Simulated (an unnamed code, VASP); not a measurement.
## GeSe in VASP and in the unnamed code

Contents of INCAR:

```
ALGO = Fast ; EDIFF = 1E-6
ENCUT = 520 ; GGA = PE
ISIF = 2 ; ISMEAR = 0
LASPH = True ; LCHARG = False
LREAL = False ; LWAVE = False
NBANDS = 17 ; NELM = 100
PREC = Accurate ; SIGMA = 0.01
```

Contents of KPOINTS:

```
k-points
0
Gamma
  5 5 5
```

Contents of POSCAR:

```
GeSe
1.0
    0.0000000000      2.9165761661      2.9165761661
    2.9165761661      0.0000000000      2.9165761661
    2.9165761661      2.9165761661      0.0000000000
Ge Se
1 1
Direct
    0.0000000000      0.0000000000      0.0000000000
    0.5000000000      0.5000000000      0.5000000000
```

Input for the unnamed code:

```yaml
crystal:
  lattice:
    - [0.0, 2.916576166064028, 2.916576166064028]
    - [2.916576166064028, 0.0, 2.916576166064028]
    - [2.916576166064028, 2.916576166064028, 0.0]
  atoms:
    - { symbol: Ge, position: [0.0, 0.0, 0.0] }
    - { symbol: Se, position: [0.5, 0.5, 0.5] }
basis:
  ecutwfc: 550.0
kpoints:
  mp_grid:
    grid: [5, 5, 5]
hamiltonian:
  xc: pbe
scf:
  occupations:
    method: fixed
output:
  stress: true
```

Measurements of this composition are mostly on another form, of space group No. 62.

Alike in both runs: task single point; functional PBE; k mesh 5 × 5 × 5; no spin polarisation.

|  | VASP | unnamed code |
| --- | --- | --- |
| version | VASP 6.6.1 | unnamed code |
| potentials or method | VASP PAW PBE potentials, release 64 (Ge_d, Se) | plane waves, PAW |
| plane-wave cutoff (eV) | 520 | 550 |
| occupations | gaussian, width 0.01 eV | fixed |
| valence electrons in the cell | 20 | 30 |

```csv
,VASP,unnamed code,unnamed code less VASP
pressure (GPa),-4.4,-4.3,+0.11
```

The two sets of potentials don't hold the same shells in valence.
